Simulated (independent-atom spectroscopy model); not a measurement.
Simulated without chemical shifts from Dirac-Slater cross sections, dipole angular factors and TPP-2M paths; analyser transmission is flat. The TPP-2M gap parameter is set to 0, which shortens the paths if the solid is an insulator. At this photon energy non-dipole terms are ignored and TPP-2M is extrapolated. Listed are full shells bound by more than 14 eV, with kinetic energy above 150 eV and area above 1 % of the strongest (a doublet is listed only if both partners pass the cuts on binding and kinetic energy, and then whole if its stronger partner passes 1 %); Auger lines and the 2s levels of N, O and F are left out, and shallow levels are bands in real solids. Conditions: photon energy 9251.7 eV, 45° between source and analyser; density 6.412 g/cm³.

Q: Which composition gives this spectrum?

```tsv
binding energy (eV)	relative intensity
89.9	2.0
92.6	1.4
102.5	1.1
105.3	0.83
178.6	6.5
192.0	3.8
196.0	3.5
205.8	2.1
253.5	4.7
274.7	2.5
360.6	3.9
376.1	2.2
466.6	3.9
532.0	4.9
780.5	10.0
795.7	7.3
836.0	5.6
853.0	4.1
1063.0	28.9
1128.0	15.4
1137.0	17.0
1209.0	9.1
1293.0	18.2
1362.0	9.5
2371.0	20.5
2465.0	11.6
2698.0	17.3
5247.0	100.0
5483.0	51.0
5624.0	55.4
5891.0	28.0
5989.0	39.8
6266.0	19.1
```

In this model the signal per atom, relative to the largest, is 0.980 for the peak at 5247.0, 1.00 for the peak at 5483.0, 0.402 for the peak at 2371.0, 0.0160 for the peak at 532.0.

A. Ba₃LaNb₃O₁₂
B. Ba₂La₂NbO₄
C. Ba₂La₃Nb₂O₆
D. Ba₂LaNbO₆

A: D. Assignments: 89.9 Ba 4d5/2, 92.6 Ba 4d3/2, 102.5 La 4d5/2, 105.3 La 4d3/2, 178.6 Ba 4p3/2, 192.0 Ba 4p1/2, 196.0 La 4p3/2, 205.8 La 4p1/2, 253.5 Ba 4s, 274.7 La 4s, 360.6 Nb 3p3/2, 376.1 Nb 3p1/2, 466.6 Nb 3s, 532.0 O 1s, 780.5 Ba 3d5/2, 795.7 Ba 3d3/2, 836.0 La 3d5/2, 853.0 La 3d3/2, 1063.0 Ba 3p3/2, 1128.0 La 3p3/2, 1137.0 Ba 3p1/2, 1209.0 La 3p1/2, 1293.0 Ba 3s, 1362.0 La 3s, 2371.0 Nb 2p3/2, 2465.0 Nb 2p1/2, 2698.0 Nb 2s, 5247.0 Ba 2p3/2, 5483.0 La 2p3/2, 5624.0 Ba 2p1/2, 5891.0 La 2p1/2, 5989.0 Ba 2s, 6266.0 La 2s. Intensity over signal per atom gives Ba 100.0/0.980 ≈ 100, La 51.0/1.00 ≈ 51, Nb 20.5/0.402 ≈ 51, O 4.9/0.0160 ≈ 310, in the ratio 2 : 1 : 1 : 6.
